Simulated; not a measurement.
AgBr: the effect of functional

The system is AgBr.

```
Ag Br
1.0
     0.00000    2.83136    2.83136
     2.83136    0.00000    2.83136
     2.83136    2.83136    0.00000
Ag Br
1 1
Direct
  0.00000 0.00000 0.00000
  0.50000 0.50000 0.50000
```

The cell isn't the ideal one: volume scaled by 0.96.

Alike in all runs:

* Program: an electronic-structure code
* Task: single point
* Potentials or basis: all-electron LAPW, scalar-relativistic
* Cutoff: 222 eV (chosen from the basis error)
* Basis error allowed: 0.001 eV/atom
* k mesh: 8 × 8 × 8
* Occupations: fermi-dirac, width 0.05 eV
* Spin: no spin polarisation

Task: One run gave: gap on the mesh 1.30 eV; pressure 3.4 GPa. Which functional did it use?
A. PBEsol
B. r2SCAN
C. LDA

Result: B.

```tsv
functional	gap on the mesh (eV)	pressure (GPa)
LDA	0.37	-2.4
PBEsol	0.50	0.3
r2SCAN	1.30	3.4
```

A k mesh can miss the band edges.

Runs at the PBE level aren't shown here.

Wall time of the runs with 2 atoms in the input: r2SCAN single point, 8.3 s; PBEsol single point, 11 s; LDA single point, 11 s. They ran on one thread of AMD EPYC 7R13 (Zen 3). The times give a sense of scale, and aren't a controlled comparison. The hosts were shared, and the program was a development build.
